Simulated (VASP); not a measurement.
Sr2IN under changes of volume

One of the cells (26.291 Å³/atom); the others are scaled copies at fixed shape and fractional positions:

```
I Sr N
1.0
     1.99169    1.14990    7.65289
    -1.99169    1.14990    7.65289
     0.00000   -2.29981    7.65289
I Sr N
1 2 1
Cartesian
  0.0000 0.0000 0.0000
  0.0000 0.0000 16.6129
  0.0000 0.0000 6.3458
  0.0000 0.0000 11.4793
```

```yaml
Program: VASP 6.6.1
Functional: PBE
Potentials_or_basis: VASP PAW PBE potentials, release 64 (I, Sr_sv, N)
Cutoff: 520 eV
k_mesh: 8 × 8 × 8
Occupations: fermi-dirac, width 0.05 eV
Spin: no spin polarisation
```

```tsv
volume (Å³/atom)	energy over the lowest point (meV/atom)	pressure (GPa)	largest force (eV/Å)
25.218	475.00	35.2	10.172
25.754	362.14	32.2	9.658
26.291	258.98	29.4	9.176
27.364	?	?	?
27.900	0.00	22.4	7.900
```

**Question.** What does the run at 27.364 Å³/atom give?

**Answer.** Energy over the lowest point 78.62 meV/atom; pressure 24.6 GPa; largest force 8.299 eV/Å.

Worked out: A Birch-Murnaghan fit of order 2 (a polynomial in V^(-2/3)) to the other rows has no minimum within the range. It gives 78.52 meV/atom at 27.364 Å³/atom, against the run's 78.62, and -dE/dV = 24.6 GPa, against 24.6.

Energies are extrapolated to zero smearing.

Caveats: forces of over 1 eV/Å show positions far from the minimum, so gaps and moduli don't describe the material at rest.

Timing: 5 timed runs behind this (PBE equation of state; inputs of 4 atoms) took 7.7 to 9.8 min of wall time each (median 7.9 min), on one MPI rank of AMD EPYC 9R45 (Zen 5). Launch command: `mpirun -np 1 vasp_std > vasp.out`. The hosts were shared with other jobs.
